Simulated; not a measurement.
Crystal: Ag3Au.

```
Au Ag
1.0
     4.11109    0.00000    0.00000
     0.00000    4.11109    0.00000
     0.00000    0.00000    4.11109
Au Ag
1 3
Direct
  0.00000 0.00000 0.00000
  0.50000 0.50000 0.00000
  0.00000 0.50000 0.50000
  0.50000 0.00000 0.50000
```

The cell comes from a database or a generator and needn't be the stable form of this composition.

Base run:

```yaml
Program: an electronic-structure code
Functional: LDA
Potentials_or_basis: all-electron LAPW, scalar-relativistic
Cutoff: 223 eV (chosen from the basis error)
Basis_error_allowed: 0.002 eV/atom
k_mesh: 7 × 7 × 7
Occupations: fermi-dirac, width 0.05 eV
Spin: no spin polarisation
```

Its results: pressure -9.2 GPa.

Task: The run is repeated on the same cell with these changes: functional from LDA to PBEsol. What comes out?

Result: Pressure -4.7 GPa.

PBEsol binds less tightly than LDA, so the same cell stands under more pressure.

Wall times with 4 atoms in the input: LDA band structure, 21 s; PBEsol band structure, 22 s. They ran on 2 threads of Intel Xeon Platinum 8259CL (Skylake/Cascade Lake). This isn't a like-for-like benchmark. The hosts were shared, and the program was a development build.
